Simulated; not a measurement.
**BaSrO2: a single-point run**

The task is a single-point run on BaSrO2. The structure is shown as the input types it.

Computed with an electronic-structure code (density functional or hybrid calculation with the settings of its input, plane waves (as first typed), unless a step's input says otherwise).

1 further run of the same task is left out (for a known fault of the program).

## (1) The starting structure

It takes space group P4/mmm (No. 123, tetragonal). The conventional cell has a = 3.800 Å, b = 3.800 Å, c = 5.368 Å, α = 90.00°, β = 90.00°, γ = 90.00°. Ba (site symmetry 4/mmm) has 6 O at 2.68 to 2.69 Å as nearest neighbours. Sr (site symmetry 4/mmm) has 6 O at 2.68 to 2.69 Å as nearest neighbours. Around O (site symmetry 4/mmm) lie 2 Ba at 2.68 Å and 4 Sr at 2.69 Å. O (site symmetry 4/mmm) is surrounded by 2 Sr at 2.68 Å and 4 Ba at 2.69 Å.

Coordinates:

```cif
data_structure
_symmetry_space_group_name_H-M 'P 1'
_symmetry_Int_Tables_number 1
_cell_length_a 3.7996
_cell_length_b 3.7996
_cell_length_c 5.3684
_cell_angle_alpha 90.000
_cell_angle_beta 90.000
_cell_angle_gamma 90.000
_cell_volume 77.50
loop_
_atom_site_label
_atom_site_type_symbol
_atom_site_fract_x
_atom_site_fract_y
_atom_site_fract_z
_atom_site_occupancy
Ba1 Ba 0.50000 0.50000 0.50000 1
Sr1 Sr 0.00000 0.00000 0.00000 1
O1 O 0.50000 0.50000 0.00000 1
O2 O 0.00000 0.00000 0.50000 1
```

## (2) The run

File input.yaml:

```yaml
crystal:
  lattice:
    - [3.7995849938, 0.0, 0.0]
    - [0.0, 3.7995849938, 0.0]
    - [0.0, 0.0, 5.3684117454]
  atoms:
    - { symbol: Ba, position: [0.5, 0.5, 0.5] }
    - { symbol: Sr, position: [0.0, 0.0, 0.0] }
    - { symbol: O, position: [0.5, 0.5, 0.0] }
    - { symbol: O, position: [0.0, 0.0, 0.5] }
kpoints:
  mp_grid: { grid: [4, 4, 4] }
hamiltonian:
  xc: pbe
scf:
  occupations: { method: fixed }
  n_extra_bands: 5
  max_iter: 88
output:
  forces: true
  stress: true
  eigenvalues: true
basis:
  ecutrho_ratio: 1
```

Command:

```
$ dft run input.yaml --threads 4 --pin off --max-ram 4608MiB --backend cpu --events-out ev --progress --plain --runs-dir out
```

**Question.** How will this run end, and is anything wrong with its input?

The program finished normally, with warnings (cutoff below recommended). Its log warns: «basis.ecutrho_ratio = 1 (ecutrho = 420 eV) is below the records' recommended 1680 eV»

In the input, basis.ecutrho_ratio is 1. The density grid can't hold the products of the orbitals.

Run again and compare: delete basis.ecutrho_ratio (the default then holds).

Of two timed runs behind this (inputs of 4 atoms), the shorter took 1.7 s of wall time and the longer 1.8 s, on 4 threads of Arm Neoverse N1. For example: PBE single point, 1.8 s. The hosts were shared, and the program was a development build.
